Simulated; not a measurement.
**GeSe2: a faulty run and its cure**

The input below was meant for crystalline GeSe2, with PBE, plane waves and PAW.

```yaml
crystal:
  lattice:
    - [-2.9683150457, 2.9683150457, 4.7856540259]
    - [2.9683150457, -2.9683150457, 4.7856540259]
    - [2.9683150457, 2.9683150457, -4.7856540259]
  atoms:
    - { symbol: Ge, position: [0.75, 0.25, 0.5] }
    - { symbol: Ge, position: [0.0, 0.0, 0.0] }
    - { symbol: Se, position: [0.63704322, 0.625, 0.51204322] }
    - { symbol: Se, position: [0.375, 0.88704322, 0.01204322], spin: 2.0 }
    - { symbol: Se, position: [0.875, 0.36295678, 0.98795678] }
    - { symbol: Se, position: [0.11295678, 0.125, 0.48795678] }
basis:
  ecutwfc: 420
kpoints:
  mp_grid: { grid: [6, 6, 6] }
hamiltonian:
  xc: pbe
scf:
  occupations: { method: gaussian, width: 0.02 }
output:
  forces: true
  stress: true
  eigenvalues: true
  populations: true
magnetization:
  spin_polarized: false
```

Command:

```bash
dft run input.yaml --threads 1 --pin off --max-ram 2560MiB --backend cpu --events-out ev --progress --plain --runs-dir out
```

From the log:

```text
Error: inconsistent input (magnetization.spin_polarized): false but per-atom `spin:`, `per_species`, `initial_magnetization`, `magnetic_field`, or `spin_locking` is set
```

Problem. Which fault does the input hold?
A. Starting moments without spin polarisation
B. Lattice vectors in bohr read as angstrom
C. Two atoms' positions swapped
D. An SCF threshold too tight for the iterations allowed
E. A key that the program doesn't know

Solution. A. Moments need two spin channels. The cure is the moments removed, as this run is meant to be without spin (a magnetic crystal would need spin polarisation switched on instead).

The change to the input:

```diff
 crystal:
   atoms:
-    - { symbol: Se, position: [0.375, 0.88704322, 0.01204322], spin: 2.0 }
+    - { symbol: Se, position: [0.375, 0.88704322, 0.01204322] }
-magnetization:
-  spin_polarized: false
```

Result of the mended run: a pressure of 2.07 GPa, a largest force of 0.293 eV/Å, a gap on the mesh of 1.66 eV.

Time of the mended run: 29 s on 1 thread of Arm Neoverse V2, with other jobs on the host, peak memory 0.5 GiB.

This form isn't the usual stable structure of the compound.